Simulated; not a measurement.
The system is TiOs.

```
Os Ti
1.0
     3.08000    0.00000    0.00000
     0.00000    3.08000    0.00000
     0.00000    0.00000    3.08000
Os Ti
1 1
Direct
  0.00000 0.00000 0.00000
  0.50000 0.50000 0.50000
```

Base run:

| Item | Value |
| --- | --- |
| Program | unnamed code |
| Functional | PBE |
| Potentials or basis | built-in PAW |
| Cutoff | 420 eV (not typed: the program's choice for these potentials) |
| k mesh | 9 × 9 × 9 |
| Occupations | fermi-dirac, width 0.05 eV |
| Spin | no spin polarisation |
| Hubbard terms | Os d U = 6 eV, Ti d U = 6 eV |

Its results: band gap on the k mesh none (metal or under the smearing width); pressure 14.4 GPa.

Task: After a change of settings the same cell gave: band gap on the k mesh none (metal or under the smearing width); pressure 6.6 GPa. Which change was it?
A. hubbard terms from Os d U = 6 eV, Ti d U = 6 eV to Os d U = 2 eV, Ti d U = 2 eV
B. hubbard terms from Os d U = 6 eV, Ti d U = 6 eV to Os d U = 5 eV, Ti d U = 5 eV
C. hubbard terms from Os d U = 6 eV, Ti d U = 6 eV to none; hubbard projectors from ortho-atomic (the default) to none

Result: A.

Caveats: U without spin polarisation on a metal has little footing; the U is typed as a test and isn't derived for this compound; the density of states is complete only up to the lowest level of the last band computed.

Timing: 7 timed runs behind this (inputs of 2 atoms) took 2.7 to 5.3 s of wall time each (median 4.7 s), on 2 threads of AMD EPYC 7R43 (Zen 3). Launch command: `dft run input.yaml --threads 2 --pin off --max-ram 5632MiB --backend cpu --events-out ev --progress --plain --runs-dir out`. The hosts were shared, so the times are rough. The program was a development build.
